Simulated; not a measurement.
The system is NbH2.

```
CELL_PARAMETERS angstrom
0.00000 2.28150 2.28150
2.28150 0.00000 2.28150
2.28150 2.28150 0.00000
ATOMIC_POSITIONS crystal
Nb 0.00000 0.00000 0.00000
H 0.75000 0.75000 0.75000
H 0.25000 0.25000 0.25000
```

```yaml
Program: an electronic-structure code
Task: single point
Functional: PBE
Potentials_or_basis: built-in PAW
Cutoff: "420 eV (not typed: the program's choice for these potentials)"
k_mesh: 10 × 10 × 10
Occupations: fermi-dirac, width 0.05 eV
Spin: no spin polarisation
```

On this cell: pressure -0.4 GPa; largest force zero by symmetry; band gap on the k mesh none (metal or under the smearing width).

The same run follows on a disturbed copy (atoms moved at random, drawn with an rms of 0.05 Å):

```xyz
3
Lattice="0.0000 2.2815 2.2815 2.2815 0.0000 2.2815 2.2815 2.2815 0.0000" Properties=species:S:1:pos:R:3 pbc="T T T"
Nb   -0.0090    0.0460    0.0215
H     3.3979    3.4380    3.4159
H     1.1361    1.1179    1.1345
```

Q: What changes?

A: The energy (extrapolated to zero smearing) moves by +5.2 meV/atom; pressure -0.2 GPa; largest force 0.456 eV/Å; band gap on the k mesh none (metal or under the smearing width).

Forces on the atoms (eV/Å):
```
Nb  -0.063 -0.396 -0.218
H    0.067  0.081  0.108
H   -0.004  0.315  0.110
```

Stress tensor (GPa, compression positive):
```
-0.05  0.01  1.29
 0.01 -0.31 -0.44
 1.29 -0.44 -0.12
```

Run times: of two timed runs behind this (PBE single point; inputs of 3 atoms), the shorter took 0.91 s of wall time and the longer 10 s, on 2 threads of Arm Neoverse N1. Launch command: `dft run input.yaml --threads 2 --pin off --max-ram 5120MiB --backend cpu --events-out ev --progress --plain --runs-dir out`. The hosts were shared, and the program was a development build.
